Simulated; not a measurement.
## Al: what changed settings do

The reference input for the program (plane-wave DFT with PAW):

```yaml
crystal:
  lattice:
    - [0.0, 2.0194648466, 2.0194648466]
    - [2.0194648466, 0.0, 2.0194648466]
    - [2.0194648466, 2.0194648466, 0.0]
  atoms:
    - { symbol: Al, position: [0.0, 0.0, 0.0] }
basis:
  ecutwfc: 420
kpoints:
  mp_grid: { grid: [10, 10, 10] }
hamiltonian:
  xc: pbe
scf:
  occupations: { method: gaussian, width: 0.1 }
output:
  forces: true
  stress: true
  eigenvalues: true
```

Command:

```bash
dft run input.yaml --threads 1 --pin off --max-ram 1331MiB --backend cpu --events-out ev --progress --plain --runs-dir out
```

The run converges in 6 SCF iterations on 47 irreducible k-points: pressure -0.02 GPa, no gap.

The inputs are trials, many of them unsound on purpose. Their numbers show the effect of the settings and aren't properties of the material. Each trial's input is given as a difference from the reference's; energies are extrapolated to zero smearing where there is one, and pressure is positive in compression.

Trial 1:

```diff
 basis:
-  ecutwfc: 420
+  ecutwfc: 30
+  ecutrho_ratio: 8
 hamiltonian:
-  xc: pbe
+  xc: lda
 scf:
+  max_iter: 80
+relax:
+  adjacent_minimum: "off"
+  f_tol: 0.09
+  max_steps: 30
```

What happens?

The relaxation ends after 1 step and 6 SCF iterations, 0.00 meV per atom in free energy under its start, at 16.47 Å³/atom: pressure 2.97 GPa (unreliable at so low a cutoff), no gap. It warns that the cutoff lies under the recommended one, 420 eV for these potentials; that the SCF threshold is loose for the stress.

Trial 2 (strained):

```diff
 crystal:
   lattice:
-    - [0.0, 2.0194648466, 2.0194648466]
-    - [2.0194648466, 0.0, 2.0194648466]
-    - [2.0194648466, 2.0194648466, 0.0]
+    - [-0.0358207803, 2.0490961959, 2.0472543765]
+    - [1.9725485772, 0.0035384692, 2.007895127]
+    - [1.9810425614, 2.0182309306, -0.0049555151]
```

How does this run end?

The run converges in 6 SCF iterations on 504 irreducible k-points: energy 3.08 meV per atom below the reference, pressure 0.32 GPa, no gap.

Trial 3:

```diff
 kpoints:
-  mp_grid: { grid: [10, 10, 10] }
+  mp_grid: { kspacing: 1.2 }
```

What does the program give?

The run converges in 6 SCF iterations on 4 irreducible k-points: energy 559 meV per atom above the reference, pressure -0.75 GPa, no gap.

Trial 4:

```diff
 basis:
-  ecutwfc: 420
+  ecutwfc: 70.0
 kpoints:
-  mp_grid: { grid: [10, 10, 10] }
+  mp_grid: { grid: [4, 4, 4] }
+  band_path: { path: [[0, 0, 0], [0.5, 0, 0], [0.5, 0.5, 0.5]], npoints: 8 }
 hamiltonian:
-  xc: pbe
+  xc: cam_b3lyp
 scf:
+  max_iter: 92
 output:
+  polarization: {}
```

What does the program give?

The program refuses the input:

```text
  2. output.polarization with scf.occupations: <smearing|tetrahedron|explicit> — the Berry phase is that of a manifold of filled bands, the same in number at every k-point — a smearing, tetrahedron or explicit fill defines no such manifold; use …
```

Next try, with these keys changed back:

```diff
 kpoints:
-  band_path: { path: [[0, 0, 0], [0.5, 0, 0], [0.5, 0.5, 0.5]], npoints: 8 }
```

The message stays the same; the change is kept.

Next try, with these keys changed back:

```diff
 output:
-  polarization: {}
```

The run converges in 20 SCF iterations on 8 irreducible k-points: pressure 7.60 GPa (unreliable at so low a cutoff), no gap. It warns that the cutoff lies under the recommended one, 420 eV for these potentials; that the count of filled bands differs between k-points; that the threshold of exact exchange is loose for the stress; that the SCF threshold is loose for the stress.

Trial 5:

```diff
 kpoints:
-  mp_grid: { grid: [10, 10, 10] }
+  mp_grid: { kspacing: 0.72 }
 hamiltonian:
-  xc: pbe
+  xc: pbesol
 scf:
+  n_extra_bands: 3
+  mixing: { ndim: 6, preconditioner: ldos }
+  initial_density: { chi_scale: 0, normalization: atom }
+  max_iter: 97
 output:
+  optics: { e_range: [0, 10], sigma: 0.2 }
```

What happens?

The run converges in 9 SCF iterations on 8 irreducible k-points: pressure -0.56 GPa, no gap. It warns that optics were asked on partly filled bands.

Trial 6 (strained):

```diff
 crystal:
   lattice:
-    - [0.0, 2.0194648466, 2.0194648466]
-    - [2.0194648466, 0.0, 2.0194648466]
-    - [2.0194648466, 2.0194648466, 0.0]
+    - [0.0072488543, 1.9857971321, 1.9677965212]
+    - [2.0382470834, -0.0355471019, 2.0105924774]
+    - [2.009886442, 2.0002324469, -0.0071864605]
 basis:
-  ecutwfc: 420
+  ecutrho_ratio: 6
 kpoints:
-  mp_grid: { grid: [10, 10, 10] }
+  mp_grid: { grid: [2, 1, 2] }
+  band_path: { path: [[0, 0, 0], [0.5, 0, 0], [0.5, 0.5, 0.5]], npoints: 4 }
 hamiltonian:
+  dispersion: d3bj
 scf:
-  occupations: { method: gaussian, width: 0.1 }
+  occupations: { method: gaussian }
+  mixing: { beta: 0.07, ndim: 3, preconditioner: kerker }
+  initial_density: { chi_scale: 0, normalization: atom }
+  max_iter: 30
+  convergence: { dr2_threshold: "1e-4 eV" }
```

How does this run end?

The run converges in 5 SCF iterations on 4 irreducible k-points: pressure -17.22 GPa, no gap. It warns that the SCF threshold is loose for the forces; that the SCF threshold is loose for the stress.

Wall times, where recorded: LDA relaxation, 0.73 s; PBE+D3(BJ) single point, 1.4 s; PBE single point (3 runs), 0.86 to 9.2 s each; CAM-B3LYP single point, 4.2 s; PBEsol single point, 6.1 s. They ran on one thread (processor not recorded). The times give a sense of scale, and aren't a controlled comparison. The program was a development build.
